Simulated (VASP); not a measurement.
Wanted: the native input for a VASP 6.6.1 run.

* Task: band structure
* Functional: PBE
* Potentials or basis: VASP PAW PBE potentials, release 64 (Ce, O)
* Cutoff: 520 eV
* k mesh: 10 × 10 × 10
* Occupations: gaussian, width 0.02 eV
* Spin: collinear spin, ferromagnetic start
* Starting moments: [1.0, 0.0, 0.0] μB
* Ladder: gaps
* Further INCAR settings: ALGO = Normal; EDIFF = 1e-07; NBANDS = 23

The structure of CeO2 lies in POSCAR:

```
CeO2
1.0
    0.0000000000      2.7036500000      2.7036500000
    2.7036500000      0.0000000000      2.7036500000
    2.7036500000      2.7036500000      0.0000000000
Ce O
1 2
Direct
    0.0000000000      0.0000000000      0.0000000000
    0.7500000000      0.7500000000      0.7500000000
    0.2500000000      0.2500000000      0.2500000000
```

One way to write it, as run:

INCAR

```
PREC = Accurate
ENCUT = 520
EDIFF = 1E-7
ISMEAR = 0
SIGMA = 0.02
LREAL = F
LASPH = T
NELM = 120
ALGO = Normal
ISIF = 2
LWAVE = F
LCHARG = F
ISPIN = 2
MAGMOM = 1 0 0
LORBIT = 11
LMAXMIX = 6
GGA = PE
NBANDS = 23
```

KPOINTS

```
regular mesh
0
Gamma
  10 10 10
```

KPOINTS_OPT

```
path GXWKGLUWLK,UX
20
line-mode
reciprocal
 0.0000000000  0.0000000000  0.0000000000  G
 0.5000000000  0.0000000000  0.5000000000  X

 0.5000000000  0.0000000000  0.5000000000  X
 0.5000000000  0.2500000000  0.7500000000  W

 0.5000000000  0.2500000000  0.7500000000  W
 0.3750000000  0.3750000000  0.7500000000  K

 0.3750000000  0.3750000000  0.7500000000  K
 0.0000000000  0.0000000000  0.0000000000  G

 0.0000000000  0.0000000000  0.0000000000  G
 0.5000000000  0.5000000000  0.5000000000  L

 0.5000000000  0.5000000000  0.5000000000  L
 0.6250000000  0.2500000000  0.6250000000  U

 0.6250000000  0.2500000000  0.6250000000  U
 0.5000000000  0.2500000000  0.7500000000  W

 0.5000000000  0.2500000000  0.7500000000  W
 0.5000000000  0.5000000000  0.5000000000  L

 0.5000000000  0.5000000000  0.5000000000  L
 0.3750000000  0.3750000000  0.7500000000  K

 0.6250000000  0.2500000000  0.6250000000  U
 0.5000000000  0.0000000000  0.5000000000  X
```

Potentials or basis: VASP PAW PBE potentials, release 64 (Ce, O).

Run with:

```console
$ cat potpaw_PBE.64/Ce/POTCAR potpaw_PBE.64/O/POTCAR > POTCAR
$ mpirun -np 1 vasp_std > vasp.out
```

Results of the run:

| Property | Result |
| --- | --- |
| Pressure | 5.8 GPa |
| Band gap on the k mesh | 1.98 eV, indirect (least direct gap 2.05 eV) |
| Band gap along the path | 1.95 eV, indirect (least direct gap 2.03 eV) |
| Net moment | 0.00 μB per cell |
| Valence electrons inside the program's atomic spheres | Ce 9.70; O 5.02 |

Caveat: the magnetic or orbital state may not be the lowest; spin-orbit coupling is left out, which moves the levels of the heavy elements; without U or exact exchange the f levels are misplaced, which can shift volumes.

Run time: 3.1 min on 1 thread of AMD EPYC 9R45 96-Core Processor (Zen 5) (shared host), peak memory 0.25 GiB.
